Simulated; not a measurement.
**TiRh3 under changes of volume**

One of the cells (13.958 Å³/atom); the others are scaled copies at fixed shape and fractional positions:

```xyz
4
Lattice="3.8220 0.0000 0.0000 0.0000 3.8220 0.0000 0.0000 0.0000 3.8220" Properties=species:S:1:pos:R:3 pbc="T T T"
Rh    1.9110    1.9110    0.0000
Rh    1.9110    0.0000    1.9110
Rh    0.0000    1.9110    1.9110
Ti    0.0000    0.0000    0.0000
```

| Quantity | Value |
| --- | --- |
| Program | unnamed code |
| Functional | r2SCAN |
| Potentials or basis | built-in PAW |
| Cutoff | 500 eV (not typed: the program's choice for these potentials) |
| k mesh | 7 × 7 × 7 |
| Occupations | fermi-dirac, width 0.05 eV |
| Spin | no spin polarisation |

```tsv
volume (Å³/atom)	energy over the lowest point (meV/atom)	pressure (GPa)
13.120	42.95	17.8
13.399	?	?
13.678	4.09	5.1
13.958	0.00	-0.2
14.237	4.65	-4.9
14.516	17.10	-9.1
14.795	36.48	-12.9
```

**Question.** What does the run at 13.399 Å³/atom give?

**Answer.** Energy over the lowest point 18.01 meV/atom; pressure 11.1 GPa.

Worked out: A Birch-Murnaghan fit of order 3 (a polynomial in V^(-2/3)) to the other rows has its minimum at 13.94 Å³/atom with B0 = V·E''(V) = 252 GPa and B' = 4.8. It gives 18.01 meV/atom at 13.399 Å³/atom, against the run's 18.01, and -dE/dV = 11.0 GPa, against 11.1.

Energies are extrapolated to zero smearing.

Caveats: the PAW data sets come from PBE, with cores solved anew for the run's functional, which leaves a small shift of forces and pressure.

Timing: 7 timed runs behind this (r2SCAN single point; inputs of 4 atoms) needed 1.5 to 2 s of wall time each (median 1.9 s), on 2 threads of Intel Xeon 6975P-C (Granite Rapids). Launch command: `dft run input.yaml --threads 2 --pin off --max-ram 5632MiB --backend cpu --events-out ev --progress --plain --runs-dir out`. The hosts were shared, and the program was a development build.
